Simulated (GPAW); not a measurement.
Runs of GPAW 26.7.0 on Fe. Symmetry: Im-3m, No. 229, cubic system. Conventional cell: a = 2.886 Å, b = 2.886 Å, c = 2.886 Å, α = 90.00°, β = 90.00°, γ = 90.00°. Fe (site symmetry m-3m) is surrounded by 8 Fe at 2.50 Å. 

| task | level | potentials or basis | U | cell | smearing | optimizer | fmax | max steps | convergence | band path | gap on the mesh (eV) | pressure (GPa) | moment (μB) | relaxed volume (Å³/atom) |
| --- | --- | --- | --- | --- | --- | --- | --- | --- | --- | --- | --- | --- | --- | --- |
| relaxation of cell and atoms | PBEsol | PAW data sets generated in the run's folder for this functional, pw | - | relaxed | fermi-dirac 0.05 eV | BFGS | 0.01 eV/Å | 40 | density=1e-05 forces=0.0001 | - | none | 0.0 | (a) | 10.94 |
| relaxation of cell and atoms | LDA | the program's PAW data sets (release 1.2.1) made for this functional, pw | - | relaxed | fermi-dirac 0.05 eV | BFGS | 0.02 eV/Å | 100 | density=1e-05 forces=0.0001 | - | none | 0.0 | 2.00 | 10.46 |
| band structure | LDA | the program's PAW data sets (release 1.2.1) made for this functional, pw | - | as given | fermi-dirac 0.05 eV | - | - | - | - | GHNGPH,PN | - | (b) | 2.20 | - |
| band structure | BLYP | PAW data sets generated in the run's folder for this functional, pw | - | as given | fermi-dirac 0.05 eV | - | - | - | - | GHNGPH,PN | - | -3.1 | 2.18 | - |
| atomic charges | PBE+U | GPAW PAW data sets (gpaw-data 1.2.1), pw | Fe d U = 4 eV | as given | methfessel-paxton 0.1 eV | - | - | - | - | - | none | 17.1 | 2.93 | - |
| band structure | RPBE | the program's PAW data sets (release 1.2.1) made for this functional, pw | - | as given | fermi-dirac 0.05 eV | - | - | - | - | GHNGPH,PN | - | -1.3 | 2.30 | - |
| band structure | PBE | GPAW PAW data sets (gpaw-data 1.2.1), pw | - | as given | fermi-dirac 0.05 eV | - | - | - | - | GHNGPH,PN | - | (c) | 2.25 | - |
| band structure | PBEsol | PAW data sets generated in the run's folder for this functional, pw | - | as given | fermi-dirac 0.05 eV | - | - | - | - | GHNGPH,PN | - | -16.0 | 2.26 | - |

Alike in all rows: spin collinear, ferromagnetic start; k mesh 13 × 13 × 13; cutoff (eV) 600.

Question: Fill in the values left out.

Answer: (a) 2.07; (b) -25.5; (c) -8.0.

Caveats: each step starts from the last one's moments, so a moment once lost doesn't come back (some runs); the real-space grid changes only in steps as the cell moves (some runs); so large a pressure means that the cell lies far from this level's equilibrium, or that cutoff or potentials fall short (some runs); the volume moved by -13 % from the deposited cell, more than functionals usually miss (some runs); this smearing can pin the Fermi level at a band edge (some runs); the U is typed as a test and isn't derived for this compound (some runs).

A gap of «none» marks a metal or a gap under the smearing width.

Time and hardware: 8 timed runs behind this took 15 to 64 s of wall time each (median 24 s), on one thread of Intel Xeon Platinum 8488C (Sapphire Rapids). Among them: BLYP band structure, 22 s; PBE band structure, 23 s; PBEsol band structure, 24 s; RPBE band structure, 26 s; PBEsol cell relaxation, 64 s; LDA cell relaxation, 64 s. Each time covers all that its run computed. The hosts were shared with other jobs.
